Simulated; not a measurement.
# SiC (Moissanite): the effect of functional

SiC (Moissanite):

```
Si C
1.0
     3.01321    0.00000    0.00000
    -1.50660    2.60951    0.00000
     0.00000    0.00000    4.94495
Si C
2 2
Cartesian
  1.5066 0.8698 2.4725
  0.0000 1.7397 0.0000
  1.5066 0.8698 4.3763
  0.0000 1.7397 1.9038
```

The cell isn't the ideal one: volume scaled by 0.94.

Alike in all runs:

* Program: an electronic-structure code
* Task: single point
* Potentials or basis: all-electron LAPW, scalar-relativistic
* Basis error allowed: 0.002 eV/atom
* k mesh: 10 × 10 × 5
* Occupations: fermi-dirac, width 0.05 eV
* Spin: no spin polarisation

Task: One run gave: gap on the mesh 2.23 eV; pressure 15.7 GPa; largest force 0.85 eV/Å. Which functional did it use?
A. LDA
B. PBEsol
C. r2SCAN

Result: B.

```csv
functional,cutoff,gap on the mesh (eV),pressure (GPa),largest force (eV/Å)
LDA,342 eV (chosen from the basis error),2.27,11.0,0.84
PBEsol,341 eV (chosen from the basis error),2.23,15.7,0.85
r2SCAN,341 eV (chosen from the basis error),2.77,16.1,0.87
```

Caveats: an odd mesh through Γ misses points on the zone boundary, where band edges often lie.

Wall time of the runs with 4 atoms in the input: LDA single point, 3.1 s; PBEsol single point, 3.1 s; r2SCAN single point, 3.8 s. They ran on 2 threads of AMD EPYC 9R45 (Zen 5). The times give a sense of scale, and aren't a controlled comparison. The hosts were shared, and the program was a development build.
